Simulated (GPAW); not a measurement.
# Equation of state of Ti3Sn under PBEsol

```cif
data_structure
_symmetry_space_group_name_H-M 'Fm-3m'
_symmetry_Int_Tables_number 225
_cell_length_a 6.6104
_cell_length_b 6.6104
_cell_length_c 6.6104
_cell_angle_alpha 90.000
_cell_angle_beta 90.000
_cell_angle_gamma 90.000
_cell_volume 288.86
loop_
_atom_site_label
_atom_site_type_symbol
_atom_site_symmetry_multiplicity
_atom_site_Wyckoff_symbol
_atom_site_fract_x
_atom_site_fract_y
_atom_site_fract_z
_atom_site_occupancy
Sn1 Sn 4 b 0.50000 0.00000 0.00000 1
Ti1 Ti 4 a 0.00000 0.00000 0.00000 1
Ti2 Ti 8 c 0.25000 0.75000 0.75000 1
```

Measurements of this composition are mostly on another form, of space group No. 194.

The cell was scaled at fixed shape and fractions and run with GPAW, PAW data sets generated for this functional, cutoff 600 eV; PBEsol, k mesh 7 × 7 × 7 on the cell of 4 atoms, fermi-dirac occupations of 0.05 eV, no spin polarisation, no spin-orbit coupling. Energies are those that the program minimises, any entropy of the smearing included. For a metal such a mesh isn't converged to the digits shown.

```csv
V (Å³/atom),energy over the lowest row (meV/atom)
16.9704,2.25
17.3314,0.00
17.6925,3.55
18.0536,12.29
18.4146,?
18.7757,43.51
19.1368,64.97
```

**Question.** Fit the third-order Birch-Murnaghan form, give V0, B0 and B′, and predict the energy left open.

**Answer.** With y = (V0/V)^(2/3), E = E0 + (9 V0 B0/16) [(y - 1)³ B′ + (y - 1)² (6 - 4y)]. Least squares through the rows shown give V0 = 17.2854 Å³/atom, E0 = -0.06 meV, B0 = 125.2 GPa (1 eV/Å³ = 160.218 GPa) and B′ = 4.14, with a largest miss of 0.03 meV. At V = 18.4146 the form with these constants gives 25.80 meV; the run gave 25.81 meV an atom.

Run time: the PBEsol equation of state behind this (4 atoms in its input) took 5.3 min (wall time) on one thread of Arm Neoverse V2. The host was shared, so the time is rough.
